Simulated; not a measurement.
CuCl2 under changes of volume

One of the cells (29.413 Å³/atom); the others are scaled copies at fixed shape and fractional positions:

```
Cu Cl
1.0
     4.52065    0.00000    0.00000
     0.00000    4.52065    0.00000
     0.00000    0.00000    4.31771
Cu Cl
1 2
Direct
  0.00000 0.00000 0.00000
  0.00000 0.50000 0.00000
  0.50000 0.00000 0.00000
```

Measurements of this composition are mostly on another form, of space group No. 12.

- Program: an electronic-structure code
- Functional: r2SCAN
- Potentials or basis: all-electron LAPW, scalar-relativistic
- Cutoff: 284 eV (chosen from the basis error)
- Basis error allowed: 0.002 eV/atom
- k mesh: 6 × 6 × 6
- Occupations: fermi-dirac, width 0.05 eV
- Spin: no spin polarisation

| volume (Å³/atom) | energy over the lowest point (meV/atom) | pressure (GPa) |
| --- | --- | --- |
| 27.648 | 5.34 | 1.7 |
| 28.236 | 1.04 | 0.7 |
| 28.824 | 0.00 | -0.1 |
| 29.413 | 1.83 | -0.8 |
| 30.001 | ? | ? |
| 30.589 | 12.85 | -2.1 |
| 31.177 | 21.49 | -2.6 |

Task: What does the run at 30.001 Å³/atom give?

Result: Energy over the lowest point 6.21 meV/atom; pressure -1.5 GPa.

Worked out: A Birch-Murnaghan fit of order 3 (a polynomial in V^(-2/3)) to the other rows has its minimum at 28.73 Å³/atom with B0 = V·E''(V) = 39 GPa and B' = 4.9 at fixed shape and positions, which overstates the stiffness. It gives 6.21 meV/atom at 30.001 Å³/atom, against the run's 6.21, and -dE/dV = -1.5 GPa, against -1.5.

Energies are extrapolated to zero smearing.

Caveats: an odd number of electrons without spin polarisation forces a metal; a magnetic or distorted state may lie lower; the run has no spin polarisation.

Time and hardware: 6 timed runs behind this (r2SCAN single point; inputs of 3 atoms) took 12 to 13 s of wall time each (median 12 s), on 2 threads of Arm Neoverse V2. Launch command: `dft run input.yaml --threads 2 --pin off --max-ram 8192MiB --backend cpu --events-out ev --progress --plain --runs-dir out`. The hosts were shared, and the program was a development build.
